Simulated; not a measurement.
**Ge2Mo: the effect of functional**

Crystal: Ge2Mo.

```xyz
3
Lattice="-1.6711 1.6711 4.1203 1.6711 -1.6711 4.1203 1.6711 1.6711 -4.1203" Properties=species:S:1:pos:R:3 pbc="T T T"
Mo    0.0000    0.0000    0.0000
Ge    0.0000    0.0000    2.7880
Ge    0.0000    0.0000    5.4526
```

The cell comes from a database or a generator and needn't be the stable form of this composition.

The cell isn't the ideal one: volume scaled by 1.02.

Alike in all runs:

| Property | Result |
| --- | --- |
| Program | unnamed code |
| Task | single point |
| Potentials or basis | built-in PAW |
| k mesh | 11 × 11 × 11 |
| Occupations | fermi-dirac, width 0.05 eV |
| Spin | no spin polarisation |

One run gave: pressure -5.6 GPa. Which functional did it use?
A. LDA
B. PBEsol
C. r2SCAN

B.

```csv
functional,cutoff,pressure (GPa)
LDA,420 eV (not typed: the program's choice for these potentials),-8.9
PBEsol,420 eV (not typed: the program's choice for these potentials),-5.6
r2SCAN,500 eV (not typed: the program's choice for these potentials),-3.4
```

Caveats: the PAW data sets come from PBE, with cores solved anew for the run's functional, which leaves a small shift of forces and pressure.

Runs at the PBE level aren't shown here.

Wall time of the runs with 3 atoms in the input: LDA single point, 5.2 s; PBEsol single point, 6.1 s; r2SCAN single point, 20 s. They ran on one thread of Intel Xeon at 2.3 GHz. This isn't a like-for-like benchmark. The hosts were shared, and the program was a development build.
